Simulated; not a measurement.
# NbH2: LAPW beside PAW

The same cell of NbH2 is computed with all-electron LAPW, PAW with frozen cores and all-electron PAW on datasets made for the crystal, to set the results side by side.

Method: DFT PBE, scalar-relativistic.

**1. Starting point**

Symmetry: Fm-3m, No. 225, cubic system. The conventional cell has a = 4.563 Å, b = 4.563 Å, c = 4.563 Å, α = 90.00°, β = 90.00°, γ = 90.00°. Around Nb (site symmetry m-3m) lie 8 H at 1.98 Å. H (site symmetry -43m) is surrounded by 4 Nb at 1.98 Å.

As a file:

```cif
data_structure
_symmetry_space_group_name_H-M 'P 1'
_symmetry_Int_Tables_number 1
_cell_length_a 3.2265
_cell_length_b 3.2265
_cell_length_c 3.2265
_cell_angle_alpha 60.000
_cell_angle_beta 60.000
_cell_angle_gamma 60.000
_cell_volume 23.75
loop_
_atom_site_label
_atom_site_type_symbol
_atom_site_fract_x
_atom_site_fract_y
_atom_site_fract_z
_atom_site_occupancy
Nb1 Nb 0.00000 0.00000 0.00000 1
H1 H 0.25000 0.25000 0.25000 1
H2 H 0.75000 0.75000 0.75000 1
```

The structure is an experimental refinement, used without relaxation.

Atoms are numbered in the order of the input: Nb1, H2, H3.

**2. All-electron LAPW**

Contents of input.yaml:

```yaml
crystal:
  lattice:
    - [0.0, 2.2815, 2.2815]
    - [2.2815, 0.0, 2.2815]
    - [2.2815, 2.2815, 0.0]
  atoms:
    - { symbol: Nb, position: [0.0, 0.0, 0.0] }
    - { symbol: H, position: [0.25, 0.25, 0.25] }
    - { symbol: H, position: [0.75, 0.75, 0.75] }
kpoints:
  mp_grid: { grid: [15, 15, 15] }
  band_path:
    path:
      - [0.0, 0.0, 0.0]
      - [0.5, 0.0, 0.5]
      - [0.625, 0.25, 0.625]
      - [0.375, 0.375, 0.75]
      - [0.0, 0.0, 0.0]
      - [0.5, 0.5, 0.5]
      - [0.5, 0.25, 0.75]
      - [0.5, 0.0, 0.5]
    npoints: 14
scf:
  occupations: { method: fermi_dirac, width: 0.03 }
hamiltonian:
  xc: pbe
  pseudopotentials: { kind: all_electron, lapw: { basis_error: 0.001 } }
output:
  forces: true
  stress: true
  eigenvalues: true
  populations: true
  dos: { projected: true, de: 0.2, e_range: [-14, 8] }
```

Started as:

```bash
$ dft run input.yaml --threads 1 --pin off --max-ram 3072MiB --backend cpu --events-out ev --progress --plain --runs-dir out
```

The program printed:

```text
Nb: projections on atomic orbitals take those of the free atom 1s2 2s2 2p6 3s2 3p6 3d10 4s2 4p6 4d4 5s1, of charge +0.00 (hamiltonian.pseudopotentials.projection_atoms)
H: projections on atomic orbitals take those of the free atom 1s1, of charge +0.00 (hamiltonian.pseudopotentials.projection_atoms)
LAPW: plane waves up to 8.497 Å⁻¹, error target 1.0e-3 eV per atom; small_component_spin mean_spin; H in spheres of 0.683 Å, 1 of its electrons in bands, Dirac shells []; Nb in spheres of 1.293 Å, 31 of its electrons in bands, Dirac shells []
Engine: dft
Pseudopotentials: kind: all_electron
Pseudopotential: Nb, LAPW, valence charge 31, Koelling and Harmon's equation, gaussian nucleus
Pseudopotential: H, LAPW, valence charge 1, Koelling and Harmon's equation, gaussian nucleus
Functional definition: PBE
  parameter kappa = 0.804
  parameter beta = 0.06672455060314922
  exchange = pbe_x(kappa = kappa, mu = beta*pi^2/3)
  correlation = pbe_c(beta = beta)
Crystal: 3 atoms, lattice volume = 23.752 Å³
Basis set: ecut = 275.096305699424 eV, 259 PW (Γ), exchange–correlation at level 2
Bands: 21, of which v1, the nominal top of the filled ones, is band 17 counted from 1 (16 counted from 0)
Symmetry: 48 space group operations
Space group: Fm-3m (ITA 225), of the structure as read, at distance tolerance 2.9e-5 Å
k-points: 120 of 3375
Non-local potential: Nb, projectors of the file, none
Non-local potential: H, projectors of the file, none
Initial density: superposition of atomic densities (chi_scale 0.1, normalization cell, long waves kept (reshape's long-wave potential 0.00 eV rms))
Initial wavefunctions: plane waves of lowest kinetic energy (no species holds an atomic orbital)
Functional: x = pbe(κ = 0.804, μ = 0.2195149727645171), c = pbe(β = 0.06672455060314922)
iter 1 solved again at ethr=6.24e-3 eV; its pass at ethr=1.00e-1 eV (dr2=2.06e0 eV) is discarded
SCF iter   1: F=—  HF=-103979.602989 eV  |F-HF|=—  |Δ(HF+E_count)|=         —  Δρ=9.40e-2  dr2=2.06e0  ethr=6.24e-3  ⟨swp⟩=2.0  Hψ=16703  notcnv=0
preconditioner: auto → Kerker (q_TF=auto, 2.882 Å⁻¹)  [metal: Δε(μ)=0.008 eV  Ē_g=9.582 eV  σ=0.030 eV  W_gap=0.07  n_scr=14 (ndim 8)  ℏωp=20.2 eV  f_vac=0.000  D(μ)=1.09/eV (n_scr^D=14)]
SCF iter   2: F=—  HF=-103978.364741 eV  |F-HF|=—  |Δ(HF+E_count)|=    1.24e0  Δρ=4.48e-2  dr2=5.12e-1  ethr=6.24e-3  ⟨swp⟩=2.5  Hψ=7035  notcnv=0
SCF iter   3: F=—  HF=-103978.207514 eV  |F-HF|=—  |Δ(HF+E_count)|=   1.57e-1  Δρ=2.07e-2  dr2=1.22e-1  ethr=1.55e-3  ⟨swp⟩=2.3  Hψ=7569  notcnv=0
iter 4 solved again at ethr=2.36e-5 eV; its pass at ethr=3.70e-4 eV (dr2=7.79e-3 eV) is discarded
SCF iter   4: F=—  HF=-103978.201817 eV  |F-HF|=—  |Δ(HF+E_count)|=         —  Δρ=5.21e-3  dr2=7.80e-3  ethr=2.36e-5  ⟨swp⟩=2.0  Hψ=12700  notcnv=0
the basis was enlarged: its passes take 41.7 KiB over the memory plan, 1 of 1 planned eigensolver slots
SCF iter   5: F=—  HF=-103978.202914 eV  |F-HF|=—  |Δ(HF+E_count)|=   1.10e-3  Δρ=1.49e-3  dr2=5.62e-4  ethr=2.36e-5  ⟨swp⟩=2.0  Hψ=7384  notcnv=0
SCF iter   6: F=—  HF=-103978.202884 eV  |F-HF|=—  |Δ(HF+E_count)|=   3.01e-5  Δρ=5.75e-4  dr2=8.78e-5  ethr=1.70e-6  ⟨swp⟩=2.0  Hψ=7288  notcnv=0
SCF iter   7: F=—  HF=-103978.202880 eV  |F-HF|=—  |Δ(HF+E_count)|=   3.92e-6  Δρ=1.01e-4  dr2=2.99e-6  ethr=2.66e-7  ⟨swp⟩=2.0  Hψ=7288  notcnv=0
SCF iter   8: F=—  HF=-103978.202880 eV  |F-HF|=—  |Δ(HF+E_count)|=   3.57e-7  Δρ=3.60e-5  dr2=2.83e-7  ethr=9.06e-9  ⟨swp⟩=3.0  Hψ=7531  notcnv=0
SCF iter   9: F=-103978.202880 eV  HF=-103978.202880 eV  |F-HF|=2.31e-9  |Δ(HF+E_count)|=   1.23e-7  Δρ=4.90e-6  dr2=3.85e-9  ethr=8.59e-10  ⟨swp⟩=2.0  Hψ=7290  notcnv=0
SCF 1 converged in 9 iterations: F = -103978.202880 eV  dr2 = 3.85e-9
NSCF: frozen V_eff on 99 k-points
SCF converged after 9 iterations
Free energy (F): -103978.202880 eV
Harris-Foulkes:  -103978.202880 eV  (|F-HF|=2.31e-9)
Internal energy: -103978.199609 eV  (E = F + TS)
E sigma→0 (E₀):  -103978.201244 eV
Entropy (-TS):   -0.003271 eV (-1.090 meV/atom)
Fermi energy:    16.790511 eV
--- Per-component energies (eV) ---
  E_band       = -4644.319570
  E_kinetic    = 107571.182400
  E_xc         = -3260.411867
  E_electrostatic = -208288.970141  (all electrons and nuclei)
  E_smearing   = -0.003271  (= −TS)
  E_closure    = 0.000000  (closes the sum)
  E_atoms      = -103960.524617  (free atoms, spherical and without spin; not in F)
  Σ components = -103978.202880   (vs F -103978.202880, Δ=0.00e0)
  Basis errors (estimates in eV, not in F): energy 4.8e-4 per atom: plane waves 4.4e-4 (2.8e-4 summed), levels above the bands 1.9e-124, relativity 2.9e-8, radial functions 3.7e-5, core shells 3.1e-13; eigenvalues (radial functions only) 9.9e-6; not estimated: angular momenta, meshes, grids; target (lapw.basis_error) 1.0e-3; muffin-tin radii H 0.683 Å, Nb 1.293 Å
--- Forces (eV/Å), atoms counted from 1 ---
  atom   1  Nb     0.00000000    -0.00000000    -0.00000000
  atom   2  H     -0.00000000    -0.00000000     0.00000000
  atom   3  H      0.00000000    -0.00000000     0.00000000
  max |Σ_I F_I| component: 5.78e-18 eV/Å
--- Stress (GPa, compression-positive) ---
       -0.406087      -0.000000      -0.000000
       -0.000000      -0.406087      -0.000000
       -0.000000      -0.000000      -0.406087
  P = ⅓ Tr σ = -0.4061 GPa (-4.061 kbar)
--- Band table (eV; the first three rows and the last of 120) ---
  k-point 0: bands = ["-419.0177", "-326.8998", "-326.8998", "-326.8998", "-176.4833", "-176.4833", "-176.4833", "-176.4756", "-176.4756", "-38.6395", "-14.4177", "-14.4177", "-14.4177", "6.0837", "15.4339", "15.4339", "15.4339", "15.5402", "18.0307", "18.0307", "28.9664"]
  k-point 1: bands = ["-419.0177", "-326.8998", "-326.8998", "-326.8998", "-176.4833", "-176.4833", "-176.4833", "-176.4756", "-176.4756", "-38.6358", "-14.4487", "-14.4214", "-14.4214", "6.2050", "14.1823", "15.4962", "15.4962", "16.9399", "17.9784", "17.9784", "27.8767"]
  k-point 2: bands = ["-419.0177", "-326.8998", "-326.8998", "-326.8998", "-176.4833", "-176.4833", "-176.4833", "-176.4756", "-176.4756", "-38.6256", "-14.5354", "-14.4320", "-14.4320", "6.5509", "13.0710", "15.6549", "15.6549", "17.8708", "17.8708", "18.4740", "26.5941"]
  k-point 119: bands = ["-419.0177", "-326.8998", "-326.8998", "-326.8998", "-176.4833", "-176.4833", "-176.4833", "-176.4756", "-176.4756", "-38.5274", "-14.8864", "-14.8500", "-14.6442", "10.1749", "10.4543", "13.6332", "17.1573", "19.5079", "21.5546", "21.6545", "23.3960"]
--- Löwdin populations: 3 sites ---
  site symbol       q [e]
     0     Nb     40.7613
     1      H      1.0976
     2      H      1.0976
  spilling = 0.001014 (of n_electrons = 43.000000)
```

Run time: 23 s. Hardware: 1 thread, shared host.

This run gives: pressure -0.41 GPa; no gap.

At the corners of the path (eV, zero at the Fermi level):

| point | band 13 | band 14 | band 15 | band 16 | band 17 | band 18 | band 19 |
| --- | --- | --- | --- | --- | --- | --- | --- |
| Γ | -31.21 | -10.71 | -1.36 | -1.36 | -1.36 | -1.25 | 1.24 |
| X | -31.43 | -7.56 | -5.09 | -4.33 | 2.77 | 2.84 | 2.84 |
| U | -31.39 | -7.15 | -5.79 | -3.42 | 1.21 | 2.15 | 4.37 |
| K | -31.39 | -7.15 | -5.79 | -3.42 | 1.21 | 2.15 | 4.37 |
| Γ | -31.21 | -10.71 | -1.36 | -1.36 | -1.36 | -1.25 | 1.24 |
| L | -31.29 | -8.42 | -5.01 | -1.21 | -1.21 | 2.61 | 2.61 |
| W | -31.44 | -6.47 | -6.47 | -3.17 | 0.32 | 2.85 | 4.82 |
| X | -31.43 | -7.56 | -5.09 | -4.33 | 2.77 | 2.84 | 2.84 |

States per cell, counted by energy window (eV from the Fermi level, on a grid of 0.20 eV):

| from | to | total | Nb 4d | H 1s |
| --- | --- | --- | --- | --- |
| -10 | -9 | 0.15 | 0.01 | 0.07 |
| -9 | -8 | 0.44 | 0.10 | 0.21 |
| -8 | -7 | 1.05 | 0.45 | 0.47 |
| -7 | -6 | 0.99 | 0.44 | 0.49 |
| -6 | -5 | 1.19 | 0.41 | 0.71 |
| -5 | -4 | 0.11 | 0.06 | 0.05 |
| -4 | -3 | 0.36 | 0.32 | 0.03 |
| -3 | -2 | 0.74 | 0.70 | 0.02 |
| -2 | -1 | 0.74 | 0.71 | 0.01 |
| -1 | 0 | 1.09 | 1.07 | 0.00 |
| 0 | 1 | 1.28 | 1.22 | 0.02 |
| 1 | 2 | 1.14 | 1.08 | 0.03 |
| 2 | 3 | 1.64 | 1.54 | 0.06 |
| 3 | 4 | 0.91 | 0.64 | 0.16 |
| 4 | 5 | 0.37 | 0.16 | 0.12 |

**3. PAW with frozen cores**

Changes to input.yaml since step 2:

```diff
@@ -26,3 +26,3 @@
   xc: pbe
-  pseudopotentials: { kind: all_electron, lapw: { basis_error: 0.001 } }
+  pseudopotentials: { kind: paw }
 output:
@@ -31,3 +31,9 @@
   eigenvalues: true
+  efg: { contact_densities: true }
   populations: true
+  bader: true
   dos: { projected: true, de: 0.2, e_range: [-14, 8] }
+  write_density: true
+  write_potential: true
+  elf: true
+  volumetric_format: npy
```

Started as:

```bash
$ dft run input.yaml --threads 1 --pin off --max-ram 3072MiB --backend cpu --events-out ev --progress --plain --runs-dir out
```

The program printed:

```text
Nb: output.efg is read without spin–orbit coupling, which moves field gradients at and beside such atoms by some per cent and up to a factor of two; PAW files take it under magnetization.noncollinear and magnetization.spin_orbit
[... 1 set-up line as earlier in the session ...]
Pseudopotentials: kind: paw
Pseudopotential: Nb, paw, valence charge 13, recommended cutoff 420 eV (normal)
Pseudopotential: H, paw, valence charge 1, recommended cutoff 420 eV (normal)
[... 5 set-up lines as earlier in the session ...]
Crystal: 3 atoms, lattice volume = 23.752 Å³
Basis set: ecut = 420 eV, 459 PW (Γ), exchange–correlation on 48×48×48 points (8 copies of the dense FFT grid, shifted against one another)
Bands: 12, of which v1, the nominal top of the filled ones, is band 8 counted from 1 (7 counted from 0)
[... 2 set-up lines as earlier in the session ...]
k-points: 120 of 3375
Non-local potential: Nb, projectors of the file, l = 0: 3, l = 1: 2, l = 2: 2, l = 3: 1
Non-local potential: H, projectors of the file, l = 0: 2, l = 1: 1
PAW form: soft (Blöchl's): semilocal exchange-correlation on the pseudo side does not see the compensation charge
PAW one-centre angular grid: Nb, 590 points (default); XC on 64 Gauss nodes
PAW one-centre angular grid: H, 110 points (default); XC on 64 Gauss nodes
Initial density: superposition of atomic densities (neutral atoms: chi_scale 0, normalization atom), corrected by the library's trained network
Initial wavefunctions: pseudopotential atomic-orbital guess
[... 1 set-up line as earlier in the session ...]
SCF iter   1: F=—  HF=-4584.763130 eV  |F-HF|=—  |Δ(HF+E_count)|=         —  Δρ=1.72e-3  dr2=5.00e-4  ethr=1.77e-3  ⟨swp⟩=5.8  Hψ=8085  notcnv=0
preconditioner: auto → none  [metal: Δε(μ)=0.008 eV  Ē_g=8.752 eV  σ=0.030 eV  W_gap=0.06  n_scr=8 (ndim 8)  ℏωp=20.2 eV  f_vac=0.000  D(μ)=1.17/eV (n_scr^D=14)  sad-step TF]
SCF iter   2: F=—  HF=-4584.763893 eV  |F-HF|=—  |Δ(HF+E_count)|=   7.63e-4  Δρ=8.93e-4  dr2=1.58e-4  ethr=3.33e-6  ⟨swp⟩=2.4  Hψ=3127  notcnv=0  defer=2
SCF iter   3: F=—  HF=-4584.764124 eV  |F-HF|=—  |Δ(HF+E_count)|=   2.31e-4  Δρ=1.50e-4  dr2=2.32e-6  ethr=1.05e-6  ⟨swp⟩=2.0  Hψ=1668  notcnv=0  defer=2
SCF iter   4: F=—  HF=-4584.764122 eV  |F-HF|=—  |Δ(HF+E_count)|=   1.84e-6  Δρ=2.96e-5  dr2=1.19e-7  ethr=1.54e-8  ⟨swp⟩=2.7  Hψ=2319  notcnv=0  defer=2
iter 5 did not close the SCF: its close was put off for the readings that it lacked (scf_convergence_deferred on its scf_iter line)
SCF iter   5: F=-4584.764122 eV  HF=-4584.764122 eV  |F-HF|=2.42e-8  |Δ(HF+E_count)|=   1.83e-7  Δρ=1.26e-5  dr2=3.69e-8  ethr=7.92e-10  ⟨swp⟩=2.0  Hψ=2041  notcnv=0  defer=2
SCF iter   6: F=-4584.764122 eV  HF=-4584.764122 eV  |F-HF|=3.54e-10  |Δ(HF+E_count)|=   6.84e-9  Δρ=2.41e-6  dr2=6.43e-10  ethr=2.46e-10  ⟨swp⟩=5.6  Hψ=7795  notcnv=0
SCF 1 converged in 6 iterations: F = -4584.764122 eV  dr2 = 6.43e-10
NSCF: frozen V_eff on 99 k-points
SCF converged after 6 iterations
Free energy (F): -4584.764122 eV
Harris-Foulkes:  -4584.764122 eV  (|F-HF|=3.54e-10)
Internal energy: -4584.760850 eV  (E = F + TS)
E sigma→0 (E₀):  -4584.762486 eV
Entropy (-TS):   -0.003272 eV (-1.091 meV/atom)
Fermi energy:    15.164276 eV
--- Per-component energies (eV) ---
  E_band       = -104.471605
  E_kinetic    = 423.384857
  E_local      = -806.615938  (includes V_loc(G=0)·N_el)
  E_nonlocal   = 122.379278
  E_hartree    = 251.237054
  E_xc         = -194.519755
  E_vxc        = -237.663196  (∫ρ·V_xc dr)
  E_paw        = -3074.318286  (= ΣΔE_a)
  E_vpaw       = -108.427729  (= ΣTr[D̂ρ^β])
  E_aug_tail   = -0.002470  (compensation charges beyond the density's cutoff)
  E_ewald      = -1306.305591
  E_smearing   = -0.003272  (= −TS)
  E_closure    = 0.000000  (closes the sum)
  Σ components = -4584.764122   (vs F -4584.764122, Δ=0.00e0)
--- Forces (eV/Å), atoms counted from 1 ---
  atom   1  Nb    -0.00000000     0.00000000    -0.00000000
  atom   2  H      0.00000000     0.00000000     0.00000000
  atom   3  H     -0.00000000     0.00000000    -0.00000000
  max |Σ_I F_I| component: 8.67e-19 eV/Å
--- Stress (GPa, compression-positive) ---
       -0.357905      -0.000000      -0.000000
       -0.000000      -0.357905      -0.000000
        0.000000      -0.000000      -0.357905
  P = ⅓ Tr σ = -0.3579 GPa (-3.579 kbar)
--- PAW observables at the nuclei: V_zz in 10²¹ V/m², potentials from the cell's mean, atoms counted from 1 ---
  atom   1  Nb V_zz =    -0.000000   η = 0.0000   by run symmetry: forbidden
            electrostatic potential = -6140.599507 V   contact ρ = 540894.421672 e/Å³
  atom   2  H  V_zz =    +0.000000   η = 0.0000   by run symmetry: forbidden
            electrostatic potential = -49.515616 V   contact ρ = 2.949881 e/Å³
  atom   3  H  V_zz =    +0.000000   η = 0.0000   by run symmetry: forbidden
            electrostatic potential = -49.515616 V   contact ρ = 2.949881 e/Å³
--- Band table (eV; the first three rows and the last of 120) ---
  k-point 0: bands = ["-40.2641", "-16.0442", "-16.0442", "-16.0442", "4.4562", "13.8082", "13.8082", "13.8082", "13.9184", "16.4033", "16.4033", "27.3294"]
  k-point 1: bands = ["-40.2604", "-16.0752", "-16.0480", "-16.0480", "4.5776", "12.5575", "13.8703", "13.8703", "15.3156", "16.3511", "16.3511", "26.2447"]
  k-point 2: bands = ["-40.2502", "-16.1619", "-16.0585", "-16.0585", "4.9239", "11.4460", "14.0290", "14.0290", "16.2437", "16.2437", "16.8491", "24.9642"]
  k-point 119: bands = ["-40.1519", "-16.5128", "-16.4764", "-16.2706", "8.5491", "8.8288", "12.0076", "15.5317", "17.8809", "19.9285", "20.0288", "21.7705"]
--- Löwdin populations: 3 sites ---
  site symbol       q [e]
     0     Nb     12.7777
     1      H      1.0872
     2      H      1.0872
  spilling = 0.003190 (of n_electrons = 15.000000)
--- Bader charges: 3 sites ---
  site symbol  charge [e]  shift [e]
     0     Nb      1.2553     0.0013
     1      H     -0.6277     0.0007
     2      H     -0.6277     0.0007
  estimated error of the sums over rays = 1.7e-4 e
```

Run time: 20 s. Hardware: 1 thread, shared host.

Read from it: pressure -0.36 GPa; no gap.

| atom | Bader charge (e) | basin volume (Å³) |
| --- | --- | --- |
| Nb1 | +1.26 | 13.91 |
| H2 | -0.63 | 4.92 |

The fields are shown in the conventional cell of this run's space group, carried over from its grid by interpolation.

Density in a lattice plane of the grid's cell (edges 4.56 and 4.56 Å, at 0.250 of the third edge), which holds H.

Ten even steps from '0' (0.23 e/Å³) to '9' (1.93 e/Å³):
```
000000000000000000000000
000000000000000000000000
000012221000000012221000
000124642100000124642100
000137973100000137973100
000124642100000124642100
000012221000000012221000
000000000000000000000000
000000000000000000000000
000000000000000000000000
000000000000000000000000
000000000000000000000000
000012221000000012221000
000124642100000124642100
000137973100000137973100
000124642100000124642100
000012221000000012221000
000000000000000000000000
000000000000000000000000
000000000000000000000000
```
Columns run along the first of these edges and rows up along the second, over one cell in 24 and 20 even steps from the bottom left corner. Atoms in the plane (fractional): H at (0.25, 0.25), H at (0.75, 0.75), H at (0.25, 0.75), H at (0.75, 0.25).

ELF in the same plane.

Ten even steps from '0' (0.15) to '9' (1.00):
```
000012221000000012221000
000134543100000134543100
001368886310001368886310
013689998631013689998631
124799999742124799999742
013689998631013689998631
001368886310001368886310
000134543100000134543100
000012221000000012221000
000001110000000001110000
000012221000000012221000
000134543100000134543100
001368886310001368886310
013689998631013689998631
124799999742124799999742
013689998631013689998631
001368886310001368886310
000134543100000134543100
000012221000000012221000
000001110000000001110000
```
Columns run along the first of these edges and rows up along the second, over one cell in 24 and 20 even steps from the bottom left corner. Atoms in the plane (fractional): H at (0.25, 0.25), H at (0.75, 0.75), H at (0.25, 0.75), H at (0.75, 0.25).

Both are smooth fields of the valence electrons: close to the nuclei they are not physical.

Outside the cores ELF peaks at 1.00 at H.

(Part 1 of 2 ends here.)
